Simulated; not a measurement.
# ZnPd: stationary points along a deformation path

The calculation used DFT PBE, scalar-relativistic, plane waves, PAW. Cutoff 420 eV, Γ-centred 18×18×16 k-points, Gaussian smearing of 0.15 eV. No spin polarisation. Energies are free energies at this smearing, counted from the undisturbed cell; pressure is positive in compression.

Reference structure (as given, not relaxed at this level; it stands at 3.9 GPa, and it needn't be the usual structure):

```xyz
2
Lattice="2.8991 0.0000 0.0000 0.0000 2.8991 0.0000 0.0000 0.0000 3.3460" Properties=species:S:1:pos:R:3 pbc="T T T"
Zn    1.4496    1.4496    1.6730
Pd    0.0000    0.0000    0.0000
```

At fixed volume and fractional coordinates, lengths along (0.000, 0.000, 1.000) are scaled against those across it; ρ is that ratio over its starting value. V = 14.062 Å³/atom. Δσ is the stress along the axis less the mean stress across it (compression positive).

| ρ | ΔE (meV/atom) | Δσ (GPa) | space group |
| --- | --- | --- | --- |
| 0.850 | 11.9 | -0.96 | P4/mmm |
| 0.920 | 8.7 | 2.04 | P4/mmm |
| 0.960 | 3.3 | 1.94 | P4/mmm |
| 1.000 | 0.0 | 0.63 | P4/mmm |
| 1.100 | 11.8 | -5.30 | P4/mmm |
| 1.200 | 57.8 | -12.80 | P4/mmm |

Problem. How does the stress give the slope of the energy, and where is the energy stationary?

Solution. Along the path d ln(length) is 2/3 d ln ρ on the axis and −1/3 d ln ρ across it, so dE/d ln ρ = −(2/3) V Δσ: the energy falls with ρ where Δσ is positive. Δσ vanishes or changes sign between ρ = 0.850 and 0.920, a maximum (near 0.87 by linear interpolation); between ρ = 1.000 and 1.100, a minimum (near 1.01 by linear interpolation). Pairs of stationary points between two samples would go unseen, and could change a minimum read from distant neighbours into a maximum.

Problem. Integrate that slope from ρ = 1 to 0.850 by the trapezoid rule.

Solution. With V/N in Å³ and 1 eV/Å³ = 160.2 GPa the slopes at ρ = 1.000, 0.960, 0.920, 0.850 are -37, -113, -120, 56 meV/atom per unit of ln ρ. The steps add 3.1 + 5.0 + 2.5 = 10.5 meV/atom, against 11.9 from the energies; the trapezoid rule misses the curvature of the slope within each step.

In a metal these slopes depend on the k mesh and the smearing.

Cost: 6 of the runs behind this (PBE single point; inputs of 2 atoms) took 7.4 to 8.5 s of wall time each (median 7.7 s), on one thread (processor not recorded). The program was a development build.
